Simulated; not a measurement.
# BeSe: a relaxation

The task is a relaxation on BeSe. The structure is shown as the input types it.

Method: DFT, r2SCAN, PAW with the program's default frozen-core files, scalar-relativistic; relaxation of cell and atoms.

## 1. The starting structure

The structure is cubic, space group F-43m (No. 216). The conventional cell has a = 5.070 Å, b = 5.070 Å, c = 5.070 Å, α = 90.00°, β = 90.00°, γ = 90.00°. Around Be (site symmetry -43m) lie 4 Se at 2.20 Å. Se (site symmetry -43m) has 4 Be at 2.20 Å as nearest neighbours.

Structure file:

```xyz
2
Lattice="0.0000 2.5350 2.5350 2.5350 0.0000 2.5350 2.5350 2.5350 0.0000" Properties=species:S:1:pos:R:3 pbc="T T T"
Be    0.0000    0.0000    0.0000
Se    3.8025    3.8025    3.8025
```

## 2. The calculation

input.yaml

```yaml
crystal:
  lattice:
    - [0.0, 2.535, 2.535]
    - [2.535, 0.0, 2.535]
    - [2.535, 2.535, 0.0]
  atoms:
    - { symbol: Be, position: [0.0, 0.0, 0.0] }
    - { symbol: Se, position: [0.75, 0.75, 0.75] }
kpoints:
  mp_grid: { grid: [8, 8, 8] }
scf:
  occupations: { method: fixed }
  max_iter: 100
hamiltonian:
  xc: r2scan
  pseudopotentials: { kind: paw }
relax:
  f_tol: 0.002
  max_steps: 80
  cell: {}
output:
  forces: true
  stress: true
basis:
  ecutwfc: "80 eV"
```

On the command line:

```bash
> dft run input.yaml --threads 1 --pin off --max-ram 3072MiB --backend cpu --events-out ev --progress --plain --runs-dir out
```

The program printed:

```text
Warning: basis.ecutwfc = 80 eV is below the records' recommended 500 eV, and the density's cutoff is lower with it unless basis.ecutrho_ratio is high enough to keep the records' density cutoff: compare with a run at a higher cutoff
Engine: dft
Pseudopotentials: kind: paw
Pseudopotential: Be, paw, valence charge 2, recommended cutoff 500 eV (meta_gga), Be.paw
Pseudopotential: Se, paw, valence charge 16, recommended cutoff 500 eV (meta_gga), Se.paw
Functional definition: r2SCAN
  parameter k0 = 0.174
  parameter k1 = 0.065
  parameter a1 = 4.9479
  exchange = r2scan_x(k0 = k0, k1 = k1, a1 = a1)
  correlation = r2scan_c
Crystal: 2 atoms, lattice volume = 32.581 Å³
Basis set: ecut = 80 eV, 59 PW (Γ), exchange–correlation on 48×48×48 points (64 copies of the dense FFT grid, shifted against one another)
Bands: 13, of which v1, the nominal top of the filled ones, is band 9 counted from 1 (8 counted from 0)
Symmetry: 24 space group operations
Space group: F-43m (ITA 216), of the structure as read, at distance tolerance 3.2e-5 Å
k-points: 29 of 512 (time reversal used)
Non-local potential: Be, projectors of the file, l = 0: 2, l = 1: 2, l = 2: 1
Non-local potential: Se, projectors of the file, l = 0: 2, l = 1: 2, l = 2: 3, l = 3: 1
PAW form: soft (Blöchl's): semilocal exchange-correlation on the pseudo side does not see the compensation charge
PAW frozen core: Be, regenerated for the run's functional (the file was generated under x = pbe(κ = 0.804, μ = 0.2195149727645171), c = pbe(β = 0.06672455060314922))
PAW frozen core: Se, regenerated for the run's functional (the file was generated under x = pbe(κ = 0.804, μ = 0.2195149727645171), c = pbe(β = 0.06672455060314922))
PAW one-centre angular grid: Be, 302 points (default); XC on 255 of its mesh's 2635 points in the sphere
PAW one-centre angular grid: Se, 590 points (default); XC on 160 Gauss nodes
Initial density: superposition of atomic densities (neutral atoms: chi_scale 0, normalization atom), corrected by the library's trained network
Initial wavefunctions: pseudopotential atomic-orbital guess
Functional: x = r2scan, c = r2scan; τ floored in thin density (d = 2e-4 eV/Å³)
SCF iter   1: F=—  HF=-5377.117176 eV  |F-HF|=—  |Δ(HF+E_count)|=         —  Δρ=6.04e-1  dr2=6.98e1  dr2_τ=7.57e-1  ethr=1.77e-3  ⟨swp⟩=2.8  Hψ=1613  notcnv=0  defer=21
preconditioner: auto → none  [insulator: Δε(μ)=3.206 eV  Ē_g=14.106 eV  n_scr=8 (ndim 8)  ℏωp=18.5 eV  f_vac=0.222  ε∞_Penn≈2.7]
SCF iter   2: F=—  HF=-5292.927827 eV  |F-HF|=—  |Δ(HF+E_count)|=    8.42e1  Δρ=2.84e-1  dr2=9.52e0  dr2_τ=1.56e-1  ethr=1.77e-3  ⟨swp⟩=3.1  Hψ=1133  notcnv=0  defer=26
SCF iter   3: F=—  HF=-5279.637515 eV  |F-HF|=—  |Δ(HF+E_count)|=    1.33e1  Δρ=5.11e-2  dr2=2.48e-1  dr2_τ=2.36e-2  ethr=1.77e-3  ⟨swp⟩=3.0  Hψ=951  notcnv=0  defer=32
SCF iter   4: F=—  HF=-5279.336760 eV  |F-HF|=—  |Δ(HF+E_count)|=   3.01e-1  Δρ=4.87e-3  dr2=3.46e-3  dr2_τ=2.57e-4  ethr=1.38e-3  ⟨swp⟩=2.6  Hψ=660  notcnv=0  defer=43
SCF iter   5: F=—  HF=-5279.337508 eV  |F-HF|=—  |Δ(HF+E_count)|=   7.47e-4  Δρ=8.12e-5  dr2=2.86e-6  dr2_τ=1.56e-6  ethr=1.92e-5  ⟨swp⟩=1.9  Hψ=423  notcnv=0  defer=51
SCF iter   6: F=—  HF=-5279.337512 eV  |F-HF|=—  |Δ(HF+E_count)|=   4.46e-6  Δρ=8.98e-6  dr2=2.26e-8  dr2_τ=8.86e-10  ethr=5.56e-10  ⟨swp⟩=3.8  Hψ=1049  notcnv=0
SCF iter   7: F=-5279.337512 eV  HF=-5279.337512 eV  |F-HF|=2.27e-11  |Δ(HF+E_count)|=   5.23e-9  Δρ=4.35e-7  dr2=4.28e-11  dr2_τ=2.76e-11  ethr=1.26e-10  ⟨swp⟩=1.0  Hψ=993  notcnv=0
SCF 1 converged in 7 iterations: F = -5279.337512 eV  dr2 = 4.28e-11
relax step   1: F+E_penalty+E_count = -5279.33751209 eV  Δ(F+E_penalty+E_count) = +0.000e0 eV  max|allowed force component| = 1.781e-16 eV/Å  Δτ_max = 0.0000 Å  P = +334.793 GPa  Ω = 32.581 Å³  (7 SCF iters, dr2 threshold 1.00e-7 eV, accepted)
Crystal: 2 atoms, lattice volume = 37.582 Å³
Initial density: handed on by an earlier stage of this run
Initial wavefunctions: those handed on with the density
SCF iter   1: F=—  HF=-5134.283937 eV  |F-HF|=—  |Δ(HF+E_count)|=         —  Δρ=1.66e-1  dr2=6.03e0  dr2_τ=1.95e-2  ethr=3.10e-3  ⟨swp⟩=3.6  Hψ=1421  notcnv=0  defer=23
automatic band count: iteration 1 solves 12 bands in place of 13: the levels show a gap, and the empty bands left out lie too high to hold charge; the band table lists the bands solved (type scf.n_extra_bands for more)
preconditioner: auto → none  [insulator: Δε(μ)=5.717 eV  Ē_g=12.079 eV  n_scr=14 (ndim 8)  ℏωp=14.8 eV  f_vac=0.236  ε∞_Penn≈2.5]
SCF iter   2: F=—  HF=-5128.701415 eV  |F-HF|=—  |Δ(HF+E_count)|=    5.58e0  Δρ=8.12e-2  dr2=8.66e-1  dr2_τ=2.23e-2  ethr=3.10e-3  ⟨swp⟩=2.3  Hψ=885  notcnv=0  defer=22
SCF iter   3: F=—  HF=-5127.916700 eV  |F-HF|=—  |Δ(HF+E_count)|=   7.85e-1  Δρ=1.12e-2  dr2=1.24e-2  dr2_τ=1.24e-3  ethr=3.10e-3  ⟨swp⟩=2.7  Hψ=621  notcnv=0  defer=16
SCF iter   4: F=—  HF=-5127.919191 eV  |F-HF|=—  |Δ(HF+E_count)|=   2.49e-3  Δρ=9.69e-4  dr2=1.76e-4  dr2_τ=1.30e-5  ethr=6.89e-5  ⟨swp⟩=2.1  Hψ=410  notcnv=0  defer=17
SCF iter   5: F=—  HF=-5127.919225 eV  |F-HF|=—  |Δ(HF+E_count)|=   3.46e-5  Δρ=4.50e-5  dr2=1.23e-6  dr2_τ=3.71e-8  ethr=9.79e-7  ⟨swp⟩=1.9  Hψ=407  notcnv=0  defer=6
SCF iter   6: F=-5127.919224 eV  HF=-5127.919224 eV  |F-HF|=2.30e-9  |Δ(HF+E_count)|=   7.93e-7  Δρ=2.04e-6  dr2=2.75e-9  dr2_τ=6.18e-12  ethr=1.11e-9  ⟨swp⟩=3.0  Hψ=862  notcnv=0
SCF 2 converged in 6 iterations: F = -5127.919224 eV  dr2 = 2.75e-9
relax step   2: F+E_penalty+E_count = -5127.91922449 eV  Δ(F+E_penalty+E_count) = +1.514e2 eV  max|allowed force component| = 1.347e-16 eV/Å  Δτ_max = 0.0000 Å  P = -1671.959 GPa  Ω = 37.582 Å³  energy of the carried Pulay correction = -1.289e2 eV  (6 SCF iters, dr2 threshold 2.00e-7 eV, rejected (line search))
Crystal: 2 atoms, lattice volume = 33.320 Å³
SCF iter   1: F=—  HF=-5263.132645 eV  |F-HF|=—  |Δ(HF+E_count)|=         —  Δρ=1.41e-1  dr2=3.76e0  dr2_τ=1.96e-2  ethr=3.10e-3  ⟨swp⟩=3.8  Hψ=1442  notcnv=0  defer=22
automatic band count: iteration 1 solves 12 bands in place of 13: the levels show a gap, and the empty bands left out lie too high to hold charge; the band table lists the bands solved (type scf.n_extra_bands for more)
preconditioner: auto → none  [insulator: Δε(μ)=7.360 eV  Ē_g=14.097 eV  n_scr=14 (ndim 8)  ℏωp=15.8 eV  f_vac=0.171  ε∞_Penn≈2.2]
SCF iter   2: F=—  HF=-5259.469911 eV  |F-HF|=—  |Δ(HF+E_count)|=    3.66e0  Δρ=6.93e-2  dr2=5.14e-1  dr2_τ=2.50e-2  ethr=3.10e-3  ⟨swp⟩=2.7  Hψ=870  notcnv=0  defer=20
SCF iter   3: F=—  HF=-5259.014571 eV  |F-HF|=—  |Δ(HF+E_count)|=   4.55e-1  Δρ=1.08e-2  dr2=1.17e-2  dr2_τ=8.47e-4  ethr=2.85e-3  ⟨swp⟩=2.1  Hψ=521  notcnv=0  defer=13
SCF iter   4: F=—  HF=-5259.019046 eV  |F-HF|=—  |Δ(HF+E_count)|=   4.48e-3  Δρ=7.00e-4  dr2=8.93e-5  dr2_τ=5.14e-6  ethr=6.50e-5  ⟨swp⟩=2.0  Hψ=521  notcnv=0  defer=24
SCF iter   5: F=—  HF=-5259.019082 eV  |F-HF|=—  |Δ(HF+E_count)|=   3.61e-5  Δρ=7.41e-5  dr2=2.47e-6  dr2_τ=1.78e-8  ethr=4.96e-7  ⟨swp⟩=1.4  Hψ=360  notcnv=0
SCF iter   6: F=—  HF=-5259.019079 eV  |F-HF|=—  |Δ(HF+E_count)|=   3.48e-6  Δρ=1.16e-6  dr2=3.45e-10  dr2_τ=2.83e-11  ethr=1.37e-8  ⟨swp⟩=2.0  Hψ=446  notcnv=0
SCF iter   7: F=—  HF=-5259.019082 eV  |F-HF|=—  |Δ(HF+E_count)|=   2.95e-6  Δρ=2.20e-7  dr2=2.24e-11  dr2_τ=4.90e-13  ethr=1.00e-12  ⟨swp⟩=4.0  Hψ=1147  notcnv=0
SCF iter   8: F=-5259.019082 eV  HF=-5259.019082 eV  |F-HF|=0.00e0  |Δ(HF+E_count)|=  1.46e-11  Δρ=2.08e-9  dr2=8.03e-16  dr2_τ=4.64e-17  ethr=1.00e-12  ⟨swp⟩=4.0  Hψ=1077  notcnv=0
SCF 3 converged in 8 iterations: F = -5259.019082 eV  dr2 = 8.03e-16
relax step   3: F+E_penalty+E_count = -5259.01908195 eV  Δ(F+E_penalty+E_count) = +2.032e1 eV  max|allowed force component| = 1.243e-16 eV/Å  Δτ_max = 0.0000 Å  P = -1.127 GPa  Ω = 33.320 Å³  energy of the carried Pulay correction = -2.108e1 eV  (8 SCF iters, accepted)
[... from here on, the SCF cycles and remarks between the steps are left out ...]
relax step   4: F+E_penalty+E_count = -5259.09008795 eV  Δ(F+E_penalty+E_count) = -7.101e-2 eV  max|allowed force component| = 1.353e-16 eV/Å  Δτ_max = 0.0000 Å  P = -0.004 GPa  Ω = 33.318 Å³  energy of the carried Pulay correction = -2.101e1 eV  (3 SCF iters, dr2 threshold 2.00e-7 eV, accepted)
relax step   5: F+E_penalty+E_count = -5285.20183544 eV  Δ(F+E_penalty+E_count) = -2.611e1 eV  max|allowed force component| = 1.394e-16 eV/Å  Δτ_max = 0.0000 Å  P = -54.310 GPa  Ω = 33.318 Å³  stress off target by 5.43e1 GPa  SCF on the basis re-selected at this cell (its energy is not comparable with the rows above)  (7 SCF iters)
relax step   6: F+E_penalty+E_count = -5288.36794403 eV  Δ(F+E_penalty+E_count) = -3.166e0 eV  max|allowed force component| = 1.035e-16 eV/Å  Δτ_max = 0.0000 Å  P = -2.815 GPa  Ω = 33.195 Å³  energy of the carried Pulay correction = +3.144e0 eV  (5 SCF iters, dr2 threshold 2.00e-7 eV, accepted)
relax step  74: F+E_penalty+E_count = -5305.92803799 eV  Δ(F+E_penalty+E_count) = +1.546e-1 eV  max|allowed force component| = 6.823e-17 eV/Å  Δτ_max = 0.0000 Å  P = +0.008 GPa  Ω = 33.328 Å³  energy of the carried Pulay correction = +1.640e1 eV  (3 SCF iters, dr2 threshold 2.00e-7 eV, accepted)
relax step  75: F+E_penalty+E_count = -5284.94583794 eV  Δ(F+E_penalty+E_count) = +2.098e1 eV  max|allowed force component| = 4.395e-17 eV/Å  Δτ_max = 0.0000 Å  P = -45.869 GPa  Ω = 33.328 Å³  stress off target by 4.59e1 GPa  SCF on the basis re-selected at this cell (its energy is not comparable with the rows above)  (7 SCF iters)
relax step  76: F+E_penalty+E_count = -5287.91919269 eV  Δ(F+E_penalty+E_count) = -2.973e0 eV  max|allowed force component| = 7.055e-17 eV/Å  Δτ_max = 0.0000 Å  P = +2.496 GPa  Ω = 33.213 Å³  energy of the carried Pulay correction = +2.958e0 eV  (5 SCF iters, dr2 threshold 2.00e-7 eV, accepted)
relax step  77: F+E_penalty+E_count = -5287.76668511 eV  Δ(F+E_penalty+E_count) = +1.525e-1 eV  max|allowed force component| = 4.626e-17 eV/Å  Δτ_max = 0.0000 Å  P = +0.017 GPa  Ω = 33.219 Å³  energy of the carried Pulay correction = +2.805e0 eV  (3 SCF iters, dr2 threshold 2.00e-7 eV, accepted)
relax step  78: F+E_penalty+E_count = -5283.58866085 eV  Δ(F+E_penalty+E_count) = +4.178e0 eV  max|allowed force component| = 2.689e-17 eV/Å  Δτ_max = 0.0000 Å  P = +86.899 GPa  Ω = 33.219 Å³  stress off target by 8.69e1 GPa  SCF on the basis re-selected at this cell (its energy is not comparable with the rows above)  (6 SCF iters)
relax step  79: F+E_penalty+E_count = -5278.13034436 eV  Δ(F+E_penalty+E_count) = +5.458e0 eV  max|allowed force component| = 2.920e-17 eV/Å  Δτ_max = 0.0000 Å  P = -2.026 GPa  Ω = 33.426 Å³  energy of the carried Pulay correction = -5.513e0 eV  (5 SCF iters, dr2 threshold 2.00e-7 eV, accepted)
relax step  80: F+E_penalty+E_count = -5278.25610422 eV  Δ(F+E_penalty+E_count) = -1.258e-1 eV  max|allowed force component| = 7.286e-17 eV/Å  Δτ_max = 0.0000 Å  P = -0.003 GPa  Ω = 33.422 Å³  energy of the carried Pulay correction = -5.387e0 eV  (5 SCF iters, accepted)
iter 1 solved again at ethr=6.08e-5 eV; its pass at ethr=3.10e-3 eV (dr2=1.09e-2 eV) is discarded
SCF iter   1: F=—  HF=-5282.512843 eV  |F-HF|=—  |Δ(HF+E_count)|=         —  Δρ=6.73e-3  dr2=1.09e-2  dr2_τ=7.14e-5  ethr=6.08e-5  ⟨swp⟩=1.0  Hψ=2337  notcnv=0  defer=22
preconditioner: auto → none  [insulator: Δε(μ)=6.302 eV  Ē_g=17.844 eV  n_scr=14 (ndim 8)  ℏωp=18.2 eV  f_vac=0.215  ε∞_Penn≈2.0]
SCF iter   2: F=—  HF=-5282.504032 eV  |F-HF|=—  |Δ(HF+E_count)|=   8.81e-3  Δρ=3.12e-3  dr2=1.33e-3  dr2_τ=3.47e-5  ethr=6.07e-5  ⟨swp⟩=2.0  Hψ=531  notcnv=0  defer=26
SCF iter   3: F=—  HF=-5282.502838 eV  |F-HF|=—  |Δ(HF+E_count)|=   1.19e-3  Δρ=6.03e-4  dr2=3.88e-5  dr2_τ=1.91e-6  ethr=7.40e-6  ⟨swp⟩=2.1  Hψ=538  notcnv=0  defer=5
SCF iter   4: F=—  HF=-5282.502824 eV  |F-HF|=—  |Δ(HF+E_count)|=   1.45e-5  Δρ=3.33e-5  dr2=1.49e-7  dr2_τ=1.30e-8  ethr=2.15e-7  ⟨swp⟩=2.0  Hψ=406  notcnv=0
SCF iter   5: F=—  HF=-5282.502821 eV  |F-HF|=—  |Δ(HF+E_count)|=   2.11e-6  Δρ=1.71e-6  dr2=1.43e-9  dr2_τ=9.38e-11  ethr=8.30e-10  ⟨swp⟩=2.3  Hψ=488  notcnv=0
SCF iter   6: F=-5282.502821 eV  HF=-5282.502821 eV  |F-HF|=2.73e-12  |Δ(HF+E_count)|=  9.27e-10  Δρ=3.99e-8  dr2=5.58e-13  dr2_τ=5.53e-15  ethr=1.00e-12  ⟨swp⟩=2.9  Hψ=1420  notcnv=0
SCF 81 converged in 6 iterations: F = -5282.502821 eV  dr2 = 5.58e-13
relax step  81: F+E_penalty+E_count = -5282.50282148 eV  Δ(F+E_penalty+E_count) = -4.247e0 eV  max|allowed force component| = 6.852e-17 eV/Å  Δτ_max = 0.0000 Å  P = +37.339 GPa  Ω = 33.422 Å³  stress off target by 3.73e1 GPa  SCF on the basis re-selected at this cell (its energy is not comparable with the rows above)  (6 SCF iters)
basis re-selected at this cell: Δ(F+E_penalty+E_count) = -4.247e0 eV, ΔP = +37.341 GPa vs the last step (what re-selecting the basis moved, of the pressure what is left beyond the Pulay correction that the steps carried, after the strain that the cell walked since its last selection, with what the two solves' SCF thresholds leave and, on support functions, any second-order correction that the steps lacked; it is no measure of the basis error at this ecutwfc). This SCF's stress stands 3.73e1 GPa from its target on what of the cell is left free (relax.cell.stress_tol is 5.00e-2 GPa) and its largest allowed force component is 6.85e-17 eV/Å (relax.f_tol is 2.00e-3 eV/Å): not within both, so this SCF does not close the relaxation
Step failed. What follows is not a result of the run: it is the report of the last solve that finished, which converged after 6 SCF iterations.
Free energy (F): -5282.502821 eV
Harris-Foulkes:  -5282.502821 eV  (|F-HF|=2.73e-12)
Internal energy: -5282.502821 eV  (E = F + TS)
E sigma→0 (E₀):  -5282.502821 eV
Fermi energy:    2.398786 eV
--- Per-component energies (eV) ---
  E_band       = -654.171631
  E_kinetic    = 334.105454
  E_local      = -2148.980694  (includes V_loc(G=0)·N_el)
  E_nonlocal   = -393.521362
  E_hartree    = 922.695255
  E_xc         = -168.160383
  E_vxc        = -200.801748  (∫ρ·V_xc dr)
  E_paw        = -2065.586354  (= ΣΔE_a)
  E_vpaw       = -90.133091  (= ΣTr[D̂ρ^β])
  E_aug_tail   = -10.493722  (compensation charges beyond the density's cutoff)
  E_vtau       = 10.263062  (kinetic-family band-sum trace: ∫τ·v_τ [+ j·A + Jᵃ·Aᵃ] dr)
  E_ewald      = -1750.784217
  E_core_change = -1.776797  (= ΣΔE_core)
  E_smearing   = -0.000000  (= −TS)
  E_closure    = 0.000000  (closes the sum)
  Σ components = -5282.502821   (vs F -5282.502821, Δ=0.00e0)
--- Forces (eV/Å), atoms counted from 1 ---
  atom   1  Be     0.00000000     0.00000000     0.00000000
  atom   2  Se    -0.00000000    -0.00000000    -0.00000000
  max |Σ_I F_I| component: 1.22e-16 eV/Å
--- Stress (GPa, compression-positive) ---
       37.338666       0.000000      -0.000000
       -0.000000      37.338666       0.000000
       -0.000000       0.000000      37.338666
  P = ⅓ Tr σ = 37.3387 GPa (373.387 kbar)
End of that report.
Error: variable-cell relaxation did not converge after 81 `relax_step` rows, as none of its last 24 fresh-basis SCF(s) at a relaxed cell met both thresholds with a finite energy. The last misses `relax.cell.stress_tol`: largest allowed force component 6.85e-17 eV/Å (`relax.f_tol` 2.00e-3 eV/Å), stress off the target on the free part of the cell 3.73e1 GPa (`relax.cell.stress_tol` 5.00e-2 GPa), F+E_penalty+E_count -5282.50282148 eV. The closest is row 24, whose structure comes with this error. Larger ratio of force or stress to its threshold at each such SCF whose figures are numbers: 1086.208, 1192.870, 908.923, 1765.463, 832.150, 1220.812, 53.286, 165.554, 508.138, 3073.645, 1387.414, 1695.332, 5362.023, 747.119, 2291.125, 1388.127, 562.931, 2892.799, 703.238, 2628.089, 5418.403, 917.390, 1737.990, 746.774. The dense FFT grid had 12×12×12 points at the cell where the steps before the first such SCF started and at every such SCF. After the last such SCF `relax.max_steps` ran out. If the threshold ratios fall while the rows' cell is stable, continue in a new run from this error's structure with a larger `relax.max_steps`. Ratios that fall only as the cell collapses won't converge, and for ratios that don't fall see `relax.cell`. Where this run's directory can be resumed (`checkpoint.write`), a resume goes on for up to `relax.max_steps` more
  cell:  # Å, volume = 33.3772 Å³
    - [-8.233113235235957e-31, 2.5554845270315685, 2.5554845270315685]
    - [2.5554845270315685, 1.6272451521855116e-30, 2.5554845270315685]
    - [2.5554845270315685, 2.5554845270315685, -2.5363207385654573e-32]
  atoms:
    - { symbol: Be, position: [3.437519043243825e-31, -2.1968073693399246e-31, -2.9246974604188213e-31] }
    - { symbol: Se, position: [0.7499999999999999, 0.7499999999999999, 0.7499999999999999] }
```

Run time: 28 s. Hardware: 1 thread of Intel Xeon Platinum 8488C (Sapphire Rapids), shared host; peak memory 0.32 GiB.

## 3. What went wrong

The relaxation ended unconverged: on a basis chosen afresh at the relaxed cell, the thresholds were not met. Its message: «variable-cell relaxation did not converge after 81 `relax_step` rows, as none of its last 24 fresh-basis SCF(s) at a relaxed cell met both thresholds with a finite energy. The last misses `relax.cell.stress_tol`: largest allowed force component 6.85e-17 eV/Å (`relax.f_tol` 2.00e-3 eV/Å) ...»

In the input, basis.ecutwfc is 80 eV. The cutoff lies far under what these potentials need. The potentials' recommended cutoff is 500 eV.

Remedy: delete basis.ecutwfc (the default then holds).

## 4. The mended run

Besides the cure, the input differs in kpoints.mp_grid, scf.occupations, scf.max_iter.

Edit input.yaml of step 2 so:

```diff
@@ -9,6 +9,5 @@
 kpoints:
-  mp_grid: { grid: [8, 8, 8] }
+  mp_grid: { grid: [12, 12, 12] }
 scf:
-  occupations: { method: fixed }
-  max_iter: 100
+  occupations: { method: fermi_dirac, width: 0.1 }
 hamiltonian:
@@ -23,3 +22 @@
   stress: true
-basis:
-  ecutwfc: "80 eV"
```

On the command line:

```bash
> dft run input.yaml --threads 1 --pin off --max-ram 3072MiB --backend cpu --events-out ev --progress --plain --runs-dir out
```

From the output:

```text
[...]
Basis set: ecut = 500 eV, 869 PW (Γ), exchange–correlation on 108×108×108 points (64 copies of the dense FFT grid, shifted against one another)
[...]
k-points: 72 of 1728 (time reversal used)
[...]
SCF iter   1: F=—  HF=-5573.259284 eV  |F-HF|=—  |Δ(HF+E_count)|=         —  Δρ=5.31e-3  dr2=1.36e-2  dr2_τ=2.80e-2  ethr=1.77e-3  ⟨swp⟩=5.1  Hψ=5532  notcnv=0
preconditioner: auto → none  [insulator: Δε(μ)=2.967 eV  Ē_g=13.277 eV  σ=0.100 eV  W_gap=1.00  n_scr=8 (ndim 8)  ℏωp=18.4 eV  f_vac=0.009  D(μ)=0.00/eV (n_scr^D=0)  ε∞_Penn≈2.9]
SCF iter   2: F=—  HF=-5573.314301 eV  |F-HF|=—  |Δ(HF+E_count)|=   5.50e-2  Δρ=2.25e-3  dr2=1.30e-3  dr2_τ=8.98e-5  ethr=7.55e-5  ⟨swp⟩=3.0  Hψ=2445  notcnv=0
[...]
relax step   1: F+E_penalty+E_count = -5573.31492656 eV  Δ(F+E_penalty+E_count) = +0.000e0 eV  max|allowed force component| = 1.723e-16 eV/Å  Δτ_max = 0.0000 Å  P = +4.772 GPa  Ω = 32.581 Å³  (6 SCF iters, dr2 threshold 1.00e-7 eV, accepted)
[...]
relax step   2: F+E_penalty+E_count = -5573.33951299 eV  Δ(F+E_penalty+E_count) = -2.459e-2 eV  max|allowed force component| = 1.133e-16 eV/Å  Δτ_max = 0.0000 Å  P = +0.926 GPa  Ω = 33.998 Å³  energy of the carried Pulay correction = -4.927e-5 eV  (5 SCF iters
[...]
Basis set: ecut = 500 eV, 893 PW (Γ), exchange–correlation on 108×108×108 points (64 copies of the dense FFT grid, shifted against one another)
[...]
relax step   3: F+E_penalty+E_count = -5573.34061080 eV  Δ(F+E_penalty+E_count) = -1.098e-3 eV  max|allowed force component| = 9.252e-17 eV/Å  Δτ_max = 0.0000 Å  P = +0.067 GPa  Ω = 34.358 Å³  energy of the carried Pulay correction = -6.145e-5 eV  (4 SCF iters
[...]
relax step   4: F+E_penalty+E_count = -5573.34061603 eV  Δ(F+E_penalty+E_count) = -5.227e-6 eV  max|allowed force component| = 9.223e-17 eV/Å  Δτ_max = 0.0000 Å  P = +0.001 GPa  Ω = 34.387 Å³  energy of the carried Pulay correction = -6.241e-5 eV  (3 SCF iters
[...]
SCF iter   4: F=—  HF=-5573.340678 eV  |F-HF|=—  |Δ(HF+E_count)|=   5.89e-9  Δρ=9.60e-7  dr2=3.39e-10  dr2_τ=3.93e-11  ethr=9.05e-12  ⟨swp⟩=2.0  Hψ=1227  notcnv=0
SCF iter   5: F=-5573.340678 eV  HF=-5573.340678 eV  |F-HF|=1.00e-11  |Δ(HF+E_count)|=  4.19e-10  Δρ=2.55e-7  dr2=1.20e-11  dr2_τ=3.66e-12  ethr=1.00e-12  ⟨swp⟩=3.9  Hψ=4163  notcnv=0
[...]
relax step   5: F+E_penalty+E_count = -5573.34067845 eV  Δ(F+E_penalty+E_count) = -6.242e-5 eV  max|allowed force component| = 7.194e-17 eV/Å  Δτ_max = 0.0000 Å  P = +0.002 GPa  Ω = 34.387 Å³  stress off target by 1.65e-3 GPa  SCF on the basis re-selected at t
[...]
SCF converged after 5 iterations
Free energy (F): -5573.340678 eV
[...]
E sigma→0 (E₀):  -5573.340678 eV
Fermi energy:    8.216737 eV
[...]
  P = ⅓ Tr σ = 0.0016 GPa (0.016 kbar)
--- Relaxed structure (4 steps of the walk, 4 accepted, 1 SCFs on fresh bases) ---
[...]
```

Wall time 20 s (1 thread of Intel Xeon Platinum 8488C (Sapphire Rapids), shared host); peak memory 0.48 GiB.

## 5. Summary of results

| quantity | value |
| --- | --- |
| first try | not converged |
| cause | cutoff far too low |
| second try | converged |
| energy (zero set by the potentials) | -5573.3407 eV |
| pressure | 0.00 GPa |
| gap on the mesh | 3.12 eV |
| largest force | 0.000 eV/Å |

In words: The mended input goes through. More than one setting was changed, so the cure isn't pinned on one alone.
